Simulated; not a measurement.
## MgF2 with Sc replacing Mg — gradients around a point defect

Defect: Sc replacing Mg, cell charge +1, 36 atoms; a supercell of MgF2 (rutile type, P4_2/mnm) built from a Materials Project structure (computed, not necessarily an observed phase), with the ions relaxed around the defect (PBE).

Space group Pmmm (No. 47); a = 6.5269, b = 6.5269, c = 9.1434 Å.

```csv
site,Wyckoff,site symmetry,x,y,z
Sc,1b,mmm,0.5000,0.0000,0.0000
Mg2,2s,mm2,0.5000,0.0000,0.3414
Mg4,1e,mmm,0.0000,0.5000,0.0000
Mg5,2r,mm2,0.0000,0.5000,0.3340
Mg7,2q,mm2,0.0000,0.0000,0.8307
Mg9,1c,mmm,0.0000,0.0000,0.5000
Mg10,2t,mm2,0.5000,0.5000,0.8268
Mg12,1h,mmm,0.5000,0.5000,0.5000
F13,4w,.m.,0.6963,0.0000,0.8307
F15,2j,2mm,0.6997,0.0000,0.5000
F16,4x,.m.,0.1991,0.5000,0.8347
F18,2l,2mm,0.1983,0.5000,0.5000
F19,2o,m2m,0.5000,0.6939,0.0000
F20,4v,m..,0.5000,0.7001,0.3333
F22,2m,m2m,0.0000,0.1942,0.0000
F23,4u,m..,0.0000,0.1971,0.3321
```

One atom of each set is listed.

Level of theory: DFT, PBE, plane waves and PAW, scalar-relativistic, 420 eV cutoff, Γ-centred 3×3×2 k-points, Fermi–Dirac smearing 0.01 eV, cell charge +1.

C_Q = eQV_zz/h, which is 24.18 MHz for Q = 1 b and V_zz = 10²¹ V/m²; η = (V_xx − V_yy)/V_zz.

Moments used: Q(45Sc) = -220.0 mb; Q(25Mg) = 199.4 mb. A dash for C_Q marks nuclei without such a moment.

The last gradient column comes from a run on the pure host: its own cell of 6 atoms at the same lattice, PBE, 7×7×11 k-points, ions relaxed with PBE. Small differences can come from the two k-meshes. Its pressure is 5 GPa.

**Question.** What gradients do the nuclei at and around the defect feel?

**Answer.** The run is not spin-polarised.

```tsv
site	atoms alike	distance (Å)	to the next image (Å)	V_zz (10²¹ V/m²)	η	C_Q (MHz)	V_zz (η) in the pure host
Sc	1	0.00	6.53	2.97	0.45	-15.8	Mg 0.75 (0.19)
F19	2	2.00	4.53	-4.58	0.38	–	-4.87 (0.34)
F13	4	2.01	5.47	-4.57	0.34	–	-4.87 (0.34)
Mg2	2	3.12	6.02	0.75	0.92	3.61	0.75 (0.19)
F22	2	3.50	3.50	-4.06	0.29	–	-4.87 (0.34)
Mg7	2	3.61	3.61	-0.88	0.14	-4.24	0.75 (0.19)
Mg9	1	5.62	5.62	0.84	0.16	4.06	0.75 (0.19)
F18	2	5.95	5.95	-4.93	0.36	–	-4.87 (0.34)
```

The nearest sites are listed, then the nearest (where missing) and the farthest of each element: 8 of 16 sites, with |V_zz| up to 5.16 on the others.

Against the pure host, among the host's own atoms, the gradient tensor moves most on F22 at 3.50 Å, by 0.81 along its most changed direction (V_zz from -4.87 to -4.06); on F18, the farthest listed (5.95 Å), it moves by 0.10. On Mg7 the largest value lies along another axis than in the host, so the two V_zz can't be compared directly.

The impurity has 6 F at 2.00–2.01 Å.

The defect repeats with the cell of 36 atoms, so it feels its images. F22, Mg7, Mg9 and F18 lie about as near to a second image as to the first, so V_zz and η there (zeros too) aren't those beside a lone defect. The relaxation keeps the site symmetry mmm of the start, so the impurity can't leave its site; a start off the site could end lower. A uniform background compensates the cell's charge. The cell keeps the host's lattice, and with the defect in it the PBE pressure is 8 GPa (in a charged cell this depends on the convention for the mean potential). Where η is near 1 the sign of V_zz means little.

Run times: of two timed runs behind this (inputs of 6 to 36 atoms), the shorter took 12 s of wall time and the longer 62 s, on one thread of AMD EPYC 9R45 (Zen 5) or Arm Neoverse V1. Launch command: `dft run input.yaml --threads 1 --pin off --max-ram 3072MiB --backend cpu --events-out ev --progress --plain --runs-dir out`. The machines were shared, so the times are rough. The program was a development build.
